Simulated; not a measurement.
MnAu2 under changes of volume

One of the cells (16.196 Å³/atom); the others are scaled copies at fixed shape and fractional positions:

```
Au Mn
1.0
    -1.68150    1.68150    4.29600
     1.68150   -1.68150    4.29600
     1.68150    1.68150   -4.29600
Au Mn
2 1
Cartesian
  0.0000 0.0000 5.5848
  0.0000 0.0000 3.0072
  0.0000 0.0000 0.0000
```

```yaml
Program: an electronic-structure code
Functional: PBEsol
Potentials_or_basis: built-in PAW
Cutoff: "420 eV (not typed: the program's choice for these potentials)"
k_mesh: 11 × 11 × 11
Occupations: fermi-dirac, width 0.05 eV
Spin: collinear spin, ferromagnetic start
Starting_moments: "[0.0, 0.0, 4.0] μB"
```

```tsv
volume (Å³/atom)	energy over the lowest point (meV/atom)	pressure (GPa)	moment (μB per cell)	largest force (eV/Å)
15.224	?	?	?	?
15.548	18.13	8.1	3.93	2.394
15.872	5.59	4.4	3.96	2.180
16.196	0.00	1.2	4.00	1.984
16.520	0.47	-1.6	4.04	1.802
16.843	6.29	-4.1	4.07	1.633
17.167	16.90	-6.4	4.10	1.476
```

Q: What does the run at 15.224 Å³/atom give?

A: Energy over the lowest point 38.60 meV/atom; pressure 12.3 GPa; moment 3.89 μB per cell; largest force 2.624 eV/Å.

Worked out: A Birch-Murnaghan fit of order 3 (a polynomial in V^(-2/3)) to the other rows has its minimum at 16.33 Å³/atom with B0 = V·E''(V) = 144 GPa and B' = 5.3 at fixed shape and positions, which overstates the stiffness. It gives 38.47 meV/atom at 15.224 Å³/atom, against the run's 38.60, and -dE/dV = 12.2 GPa, against 12.3. A straight line through the other rows of the moment, of slope 0.108 μB per Å³/atom, extrapolates to 3.89 μB, against the run's 3.89.

Energies are extrapolated to zero smearing.

Caveats: the PAW data sets come from PBE, with cores solved anew for the run's functional, which leaves a small shift of forces and pressure; forces of over 1 eV/Å show positions far from the minimum, so gaps and moduli don't describe the material at rest.

Cost: 7 timed runs behind this (PBEsol single point; inputs of 3 atoms) needed 23 to 42 s of wall time each (median 30 s), on one thread of Intel Xeon at 2.3 GHz. Launch command: `dft run input.yaml --threads 1 --pin off --max-ram 3584MiB --backend cpu --events-out ev --progress --plain --runs-dir out`. The hosts were shared, so the times are rough. The program was a development build.
